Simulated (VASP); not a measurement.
# ZrH2 (Fm-3m) in VASP: a series of runs

The runs below take ZrH2 through single point, with PBE.

Everything below comes from runs of VASP 6.6.1. Logs are shortened: lines on timing, memory, paths and dates and some standing lists are left out, and cuts for length are marked.

**1. The structure**

It takes space group Fm-3m (No. 225, cubic). The conventional cell has a = 4.818 Å, b = 4.818 Å, c = 4.818 Å, α = 90.00°, β = 90.00°, γ = 90.00°. Around Zr (site symmetry m-3m) lie 8 H at 2.09 Å. H (site symmetry -43m) has 4 Zr at 2.09 Å as nearest neighbours.

The cell is a database's computed one.

**2. Single point, PBE**

Contents of INCAR:

```
PREC     = Accurate       # precision mode
ENCUT    = 520            # plane-wave cutoff, eV
EDIFF    = 1E-7           # SCF threshold, eV
ISMEAR   = 0              # smearing method
SIGMA    = 0.1            # smearing width, eV
LREAL    = False          # projectors in reciprocal space
LASPH    = True           # aspherical terms in the spheres
NELM     = 60             # most SCF steps
ALGO     = Normal         # electronic algorithm
ISIF     = 2              # what is computed and relaxed
LWAVE    = False          # write WAVECAR
LCHARG   = False          # write CHGCAR
GGA      = PE             # functional
NBANDS   = 14             # bands
```

Contents of KPOINTS:

```
regular mesh
0
Gamma
  8 8 8
```

Contents of POSCAR:

```
ZrH2
1.0
    0.0000000000      2.4092250000      2.4092250000
    2.4092250000      0.0000000000      2.4092250000
    2.4092250000      2.4092250000      0.0000000000
Zr H
1 2
Direct
    0.0000000000      0.0000000000      0.0000000000
    0.7500000000      0.7500000000      0.7500000000
    0.2500000000      0.2500000000      0.2500000000
```

Potentials or basis: VASP PAW PBE potentials, release 64 (Zr_sv, H).

Started as:

```sh
> cat potpaw_PBE.64/Zr_sv/POTCAR potpaw_PBE.64/H/POTCAR > POTCAR
> mpirun -np 1 vasp_std > vasp.out
```

OUTCAR:

```text
PREC = Accurate
   ENCUT = 520
   EDIFF = 1E-7
   ISMEAR = 0
   LREAL = False
   LASPH = True
   NELM = 60
   ISIF = 2
   GGA = PE

 ion  position               nearest neighbor table
   1  0.000  0.000  0.000-   2 2.09   2 2.09   2 2.09   2 2.09   3 2.09   3 2.09   3 2.09   3 2.09

   2  0.750  0.750  0.750-   1 2.09   1 2.09   1 2.09   1 2.09
   3  0.250  0.250  0.250-   1 2.09   1 2.09   1 2.09   1 2.09

  LATTYP: Found a face centered cubic cell.
 ALAT       =     4.8184500000

  Lattice vectors:

 A1 = (   0.0000000000,   2.4092250000,   2.4092250000)
 A2 = (   2.4092250000,   0.0000000000,   2.4092250000)
 A3 = (   2.4092250000,   2.4092250000,   0.0000000000)

Analysis of symmetry for initial positions (statically):
=====================================================================
 Subroutine PRICEL returns:
 Original cell was already a primitive cell.

 Routine SETGRP: Setting up the symmetry group for a
 face centered cubic supercell.

 Subroutine GETGRP returns: Found 48 space group operations
 (whereof 48 operations were pure point group operations)
 out of a pool of 48 trial point group operations.

The static configuration has the point symmetry O_h .

Analysis of symmetry for dynamics (positions and initial velocities):
=====================================================================
 Subroutine PRICEL returns:
 Original cell was already a primitive cell.

 Routine SETGRP: Setting up the symmetry group for a
 face centered cubic supercell.

 Subroutine GETGRP returns: Found 48 space group operations
 (whereof 48 operations were pure point group operations)
 out of a pool of 48 trial point group operations.

The dynamic configuration has the point symmetry O_h .

 Subroutine INISYM returns: Found 48 space group operations
 (whereof 48 operations are pure point group operations),
 and found     1 'primitive' translations

----------------------------------------------------------------------------------------

                                     Primitive cell

  volume of cell :      27.9680

  direct lattice vectors                    reciprocal lattice vectors
     0.000000000  2.409225000  2.409225000    -0.207535618  0.207535618  0.207535618
     2.409225000  0.000000000  2.409225000     0.207535618 -0.207535618  0.207535618
     2.409225000  2.409225000  0.000000000     0.207535618  0.207535618 -0.207535618

  length of vectors
     3.407158670  3.407158670  3.407158670     0.359462235  0.359462235  0.359462235

  position of ions in fractional coordinates (direct lattice)
     0.000000000  0.000000000  0.000000000
     0.750000000  0.750000000  0.750000000
     0.250000000  0.250000000  0.250000000

  ion indices of the primitive-cell ions
   primitive index   ion index
                 1           1
                 2           2
                 3           3

----------------------------------------------------------------------------------------

 KPOINTS: regular mesh

Automatic generation of k-mesh.
 Grid dimensions read from file:
 generate k-points for:    8    8    8

 Generating k-lattice:

  Cartesian coordinates                     Fractional coordinates (reciprocal lattice)
    -0.025941952  0.025941952  0.025941952     0.125000000  0.000000000  0.000000000
     0.025941952 -0.025941952  0.025941952     0.000000000  0.125000000  0.000000000
     0.025941952  0.025941952 -0.025941952     0.000000000  0.000000000  0.125000000

  Length of vectors
     0.044932779  0.044932779  0.044932779

  Shift w.r.t. Gamma in fractional coordinates (k-lattice)
     0.000000000  0.000000000  0.000000000

 Subroutine IBZKPT returns following result:
 ===========================================

 Found     29 irreducible k-points:

 Following reciprocal coordinates:
            Coordinates               Weight
  0.000000  0.000000  0.000000      1.000000
  0.125000  0.000000  0.000000      8.000000
  0.250000  0.000000  0.000000      8.000000
  0.375000  0.000000  0.000000      8.000000
  0.500000  0.000000  0.000000      4.000000
  0.125000  0.125000  0.000000      6.000000
[... 16 lines left out ...]
  0.500000  0.250000  0.125000     48.000000
 -0.375000  0.250000  0.125000     24.000000
 [... further k-points ...]
   k-points           NKPTS =     29   k-points in BZ     NKDIM =     29   number of bands    NBANDS=     14
   number of dos      NEDOS =    301   number of ions     NIONS =      3
   total plane-waves  NPLWV =  21952
   dimension x,y,z NGX =    28 NGY =   28 NGZ =   28
   dimension x,y,z NGXF=    56 NGYF=   56 NGZF=   56
   ions per type =               1   2
   NGX,Y,Z   is equivalent  to a cutoff of  13.66, 13.66, 13.66 a.u.
   NGXF,Y,Z  is equivalent  to a cutoff of  27.32, 27.32, 27.32 a.u.
 SYSTEM =  unknown system
   PREC   = accura    normal or accurate (medium, high low for compatibility)
   ISTART =      0    job   : 0-new  1-cont  2-samecut
   ICHARG =      2    charge: 1-file 2-atom 10-const
   ISPIN  =      1    spin polarized calculation?
   LNONCOLLINEAR =      F non collinear calculations
   LSORBIT =      F    spin-orbit coupling
   LASPH  =      T    aspherical Exc in radial PAW
   ENCUT  =  520.0 eV  38.22 Ry    6.18 a.u.   6.34  6.34  6.34*2*pi/ulx,y,z
   NELM   =     60;   NELMIN=  2; NELMDL= -5     # of ELM steps
   EDIFF  = 0.1E-06   stopping-criterion for ELM
   LREAL  =      F    real-space projection
   EDIFFG = 0.1E-05   stopping-criterion for IOM
   NSW    =      0    number of steps for IOM
   IBRION =     -1    ionic relax: 0-MD 1-quasi-New 2-CG
   NFREE  =      0    steps in history (QN), initial steepest desc. (CG)
   ISIF   =      2    stress and relaxation
   ISYM   =      2    0-nonsym 1-usesym 2-fastsym
   POTIM  = 0.5000    time-step for ionic-motion
   TEBEG  =    0.0;   TEEND  =   0.0 temperature during run
   PSTRESS=    0.0 pullay stress
   NELECT =      14.0000    total number of electrons
   NUPDOWN=      -1.0000    fix difference up-down
   EMIN   =  10.00;   EMAX   =-10.00  energy-range for DOS
   EFERMI =   0.00;   METHOD = LEGACY
   ISMEAR =     0;   SIGMA  =   0.10  broadening in eV -4-tet -1-fermi 0-gaus
   EFERMI_NEDOS =   21; number of points for ismear=-14 and -15
   IALGO  =     38    algorithm
   IMIX   =      4    mixing-type and parameters
     AMIX     =   0.40;   BMIX     =  1.00
     AMIX_MAG =   1.60;   BMIX_MAG =  1.00
  volume/ion in A,a.u.               =       9.32        62.91
  Fermi-wavevector in a.u.,A,eV,Ry     =   1.299861  2.456381 22.988919  1.689638
  Thomas-Fermi vector in A             =   2.431097
   LORBIT       =      0    0 simple, 1 ext, 2 COOP (PROOUT), +10 PAW based schemes
   GGA     = PE    functional components
   LHFCALC =     F    Hartree Fock is set to
   AEXX    =    0.0000 exact exchange contribution
   IVDW    =     0    specifies the selected vdW correction
   LEPSILON=     F    determine dielectric tensor
   LRPA    =     F    only Hartree local field effects (RPA)
 non-spin polarized calculation
 Gauss-broadening in eV      SIGMA  =   0.10
  energy-cutoff  :      520.00
  volume of cell :       27.97
 maximum number of plane-waves:       769
 NGX is ok and might be reduce to    28
   NGX = 13   NGY = 13   NGZ = 13

 number of electron      14.0000001 magnetization

 Free energy of the ion-electron system (eV)
  ---------------------------------------------------
  ext. energy  EPLUGINS =         0.00000000
  ---------------------------------------------------
  free energy    TOTEN  =       -16.98775969 eV

  energy without entropy =      -16.98025997  energy(sigma->0) =      -16.98400983

 E-fermi :   8.4471     XC(G=0): -11.1243

 val. band max:        8.4147796746   @ k =   0.1250   0.1250   0.0000
 cond. band min:       8.4887704614   @ k =   0.2500   0.0000   0.0000
 fundamental gap:      0.0739907869
 Fermi energy:         8.4470895645

 k-point     1 :       0.0000    0.0000    0.0000
  band No.  band energies     occupation
      1     -40.9081      2.00000
      2     -18.6655      2.00000
      3     -18.6655      2.00000
      4     -18.6655      2.00000
      5      -1.2237      2.00000
      6       6.9666      2.00000
      7       8.0906      2.00000
      8       8.0906      2.00000
      9       8.0906      2.00000
     10      10.6301      0.00000
     11      10.6301      0.00000
     12      19.1259      0.00000
     13      20.6509      0.00000
     14      20.6509      0.00000

 k-point     2 :       0.1250    0.0000    0.0000
  band No.  band energies     occupation
      1     -40.8972      2.00000
      2     -18.7647      2.00000
      3     -18.6773      2.00000
      4     -18.6773      2.00000
      5      -0.8500      2.00000
      6       5.3669      2.00000
      7       8.2762      1.98435
      8       8.2762      1.98435
      9      10.1476      0.00000
     10      10.4693      0.00000
     11      10.4693      0.00000
     12      17.3580      0.00000
     13      21.4426      0.00000
     14      21.4426      0.00000

 k-point     3 :       0.2500    0.0000    0.0000
  band No.  band energies     occupation
      1     -40.8709      2.00000
      2     -18.9967      2.00000
      3     -18.7056      2.00000
      4     -18.7056      2.00000
      5       0.0592      2.00000
      6       4.0202      2.00000
      7       8.4888      0.55555
      8       8.4888      0.55555
      9      10.5420      0.00000
     10      10.5420      0.00000
     11      12.4661      0.00000
     12      16.1130      0.00000
     13      20.0873      0.00000
     14      23.3951      0.00000

 k-point     4 :       0.3750    0.0000    0.0000
  band No.  band energies     occupation
      1     -40.8444      2.00000
      2     -19.2191      2.00000
      3     -18.7337      2.00000
      4     -18.7337      2.00000
      5       0.8098      2.00000
      6       3.6626      2.00000
      7       8.3261      1.91283
      8       8.3261      1.91283
      9      11.3805      0.00000
     10      11.3805      0.00000
     11      13.0635      0.00000
     12      15.7740      0.00000
     13      18.6746      0.00000
     14      20.9863      0.00000

 k-point     5 :       0.5000    0.0000    0.0000
  band No.  band energies     occupation
      1     -40.8334      2.00000
      2     -19.3087      2.00000
      3     -18.7452      2.00000
      4     -18.7452      2.00000
      5       0.9655      2.00000
      6       3.8617      2.00000
      7       8.2048      1.99939
      8       8.2048      1.99939
      9      11.9724      0.00000
     10      11.9724      0.00000
     11      13.0008      0.00000
[... 276 lines left out ...]
 k-point    22 :       0.3750    0.2500    0.1250
  band No.  band energies     occupation
      1     -40.8512      2.00000
      2     -19.0566      2.00000
      3     -18.8198      2.00000
      4     -18.7430      2.00000
      5       0.9083      2.00000
      6       3.2117      2.00000
      7       7.8292      2.00000
      8       9.4608      0.00000
      9       9.5325      0.00000
     10      11.6457      0.00000
     11      14.3393      0.00000
     12      16.7749      0.00000
     13      18.1019      0.00000
     14      19.9275      0.00000

 k-point    23 :       0.5000    0.2500    0.1250
  band No.  band energies     occupation
      1     -40.8299      2.00000
      2     -19.1719      2.00000
      3     -18.8947      2.00000
      4     -18.7766      2.00000
      5       1.6738      2.00000
      6       2.9929      2.00000
      7       7.1622      2.00000
      8       9.2583      0.00000
      9      10.6835      0.00000
     10      12.4992      0.00000
     11      14.9511      0.00000
     12      16.0928      0.00000
     13      16.7416      0.00000
     14      19.5740      0.00000

 k-point    24 :      -0.3750    0.2500    0.1250
  band No.  band energies     occupation
      1     -40.8211      2.00000
      2     -19.2199      2.00000
      3     -18.9207      2.00000
      4     -18.7943      2.00000
      5       1.7773      2.00000
      6       3.2517      2.00000
      7       6.9478      2.00000
      8       9.0975      0.00000
      9      11.5013      0.00000
     10      12.6682      0.00000
     11      14.1110      0.00000
     12      16.0259      0.00000
     13      16.6909      0.00000
     14      19.6027      0.00000

 [... further k-points ...]

------------------------ aborting loop because EDIFF is reached ----------------------------------------

  FORCE on cell =-STRESS in cart. coord.  units (eV):
  Direction    XX          YY          ZZ          XY          YZ          ZX
  --------------------------------------------------------------------------------------
  -------------------------------------------------------------------------------------
  Total       -0.1519345     -0.1519345     -0.1519345      0.0000000      0.0000000      0.0000000
  in kB       -8.7037170     -8.7037170     -8.7037170      0.0000000      0.0000000      0.0000000
  external PRESSURE =      -8.7037170 kB  Pullay stress =       0.0000000 kB

 VOLUME and BASIS-vectors are now :
 -----------------------------------------------------------------------------
  energy-cutoff  :      520.00
  volume of cell :       27.97
      direct lattice vectors                 reciprocal lattice vectors
     0.000000000  2.409225000  2.409225000    -0.207535618  0.207535618  0.207535618
     2.409225000  0.000000000  2.409225000     0.207535618 -0.207535618  0.207535618
     2.409225000  2.409225000  0.000000000     0.207535618  0.207535618 -0.207535618

 POSITION                                       TOTAL-FORCE (eV/Angst)
 -----------------------------------------------------------------------------------
      0.00000      0.00000      0.00000         0.000000     -0.000000     -0.000000
      3.61384      3.61384      3.61384         0.000000      0.000000      0.000000
      1.20461      1.20461      1.20461        -0.000000     -0.000000     -0.000000
 -----------------------------------------------------------------------------------
    total drift:                               -0.000000     -0.000000      0.000000

  FREE ENERGIE OF THE ION-ELECTRON SYSTEM (eV)
  ---------------------------------------------------
  free  energy   TOTEN  =       -16.9877596879 eV

  energy  without entropy=      -16.9802599694  energy(sigma->0) =      -16.98400983
```

Run time: 18 s. Hardware: 1 thread of AMD EPYC 7R43 (Zen 3), shared host; peak memory 0.12 GiB.

Results:

```yaml
Free_energy: -16.9878 eV
Pressure: -0.9 GPa
Band_gap_on_the_k_mesh: none (metal or under the smearing width)
```

Levels at points of the mesh, in eV from the Fermi level:
```
           k point  band 4  band 5  band 6  band 7  band 8  band 9  band 10  band 11
(0.00, 0.00, 0.00)  -27.11   -9.67   -1.48   -0.36   -0.36   -0.36     2.18     2.18
(0.50, 0.00, 0.00)  -27.19   -7.48   -4.59   -0.24   -0.24    3.53     3.53     4.55
(0.50, 0.50, 0.00)  -27.32   -6.61   -4.69   -3.38    3.69    3.77     3.77     6.62
```

**3. Single point, PBE**

Contents of INCAR:

```
PREC     = Accurate       # precision mode
ENCUT    = 520            # plane-wave cutoff, eV
EDIFF    = 1E-7           # SCF threshold, eV
ISMEAR   = 0              # smearing method
SIGMA    = 0.1            # smearing width, eV
LREAL    = F              # projectors in reciprocal space
LASPH    = T              # aspherical terms in the spheres
NELM     = 80             # most SCF steps
ALGO     = Normal         # electronic algorithm
ISIF     = 2              # what is computed and relaxed
LWAVE    = F              # write WAVECAR
LCHARG   = T              # write CHGCAR
GGA      = PE             # functional
LELF     = T              # ELF
LVHAR    = T            
NBANDS   = 14             # bands
```

Contents of KPOINTS:

```
regular mesh
0
Gamma
  6 6 6
```

POSCAR is that of step 2.

Potentials or basis: VASP PAW PBE potentials, release 64 (Zr_sv, H).

Started as:

```sh
> cat potpaw_PBE.64/Zr_sv/POTCAR potpaw_PBE.64/H/POTCAR > POTCAR
> mpirun -np 1 vasp_std > vasp.out
```

OUTCAR:

```text
PREC = Accurate
   ENCUT = 520
   EDIFF = 1E-7
   ISMEAR = 0
   LREAL = F
   LASPH = T
   NELM = 80
   ISIF = 2
   GGA = PE

 ion  position               nearest neighbor table
   1  0.000  0.000  0.000-   2 2.09   2 2.09   2 2.09   2 2.09   3 2.09   3 2.09   3 2.09   3 2.09

   2  0.750  0.750  0.750-   1 2.09   1 2.09   1 2.09   1 2.09
   3  0.250  0.250  0.250-   1 2.09   1 2.09   1 2.09   1 2.09

  LATTYP: Found a face centered cubic cell.
 ALAT       =     4.8184500000
[... 456 lines left out ...]

  FORCE on cell =-STRESS in cart. coord.  units (eV):
  Direction    XX          YY          ZZ          XY          YZ          ZX
  --------------------------------------------------------------------------------------
  -------------------------------------------------------------------------------------
  Total       -0.1649967     -0.1649967     -0.1649967     -0.0000000     -0.0000000      0.0000000
  in kB       -9.4519983     -9.4519983     -9.4519983     -0.0000000     -0.0000000      0.0000000
  external PRESSURE =      -9.4519983 kB  Pullay stress =       0.0000000 kB

 VOLUME and BASIS-vectors are now :
 -----------------------------------------------------------------------------
  energy-cutoff  :      520.00
  volume of cell :       27.97
      direct lattice vectors                 reciprocal lattice vectors
     0.000000000  2.409225000  2.409225000    -0.207535618  0.207535618  0.207535618
     2.409225000  0.000000000  2.409225000     0.207535618 -0.207535618  0.207535618
     2.409225000  2.409225000  0.000000000     0.207535618  0.207535618 -0.207535618

 POSITION                                       TOTAL-FORCE (eV/Angst)
 -----------------------------------------------------------------------------------
      0.00000      0.00000      0.00000         0.000000     -0.000000     -0.000000
      3.61384      3.61384      3.61384         0.000000      0.000000      0.000000
      1.20461      1.20461      1.20461        -0.000000     -0.000000     -0.000000
 -----------------------------------------------------------------------------------
    total drift:                               -0.000000     -0.000000      0.000000

  FREE ENERGIE OF THE ION-ELECTRON SYSTEM (eV)
  ---------------------------------------------------
  free  energy   TOTEN  =       -16.9950977457 eV

  energy  without entropy=      -16.9864964385  energy(sigma->0) =      -16.99079709
```

stdout:

```text
POSCAR found type information on POSCAR ZrH
 POSCAR found :  2 types and       3 ions
 scaLAPACK will be used
 LDA part: xc-table for (Slater+PW92), standard interpolation
 POSCAR, INCAR and KPOINTS ok, starting setup
 FFT: planning ... GRIDC
 FFT: planning ... GRID_SOFT
 FFT: planning ... GRID
 WAVECAR not read
 entering main loop
```

Run time: 12 s. Hardware: 1 thread of AMD EPYC 7R43 (Zen 3), shared host; peak memory 0.11 GiB.

Results:

| Property | Result |
| --- | --- |
| Free energy | -16.9951 eV |
| Pressure | -0.9 GPa |
| Band gap on the k mesh | none (metal or under the smearing width) |

Caveat: the k mesh is coarse (spacing up to 0.38 Å⁻¹), so the values aren't converged.

(Continued in part 2 of 2.)
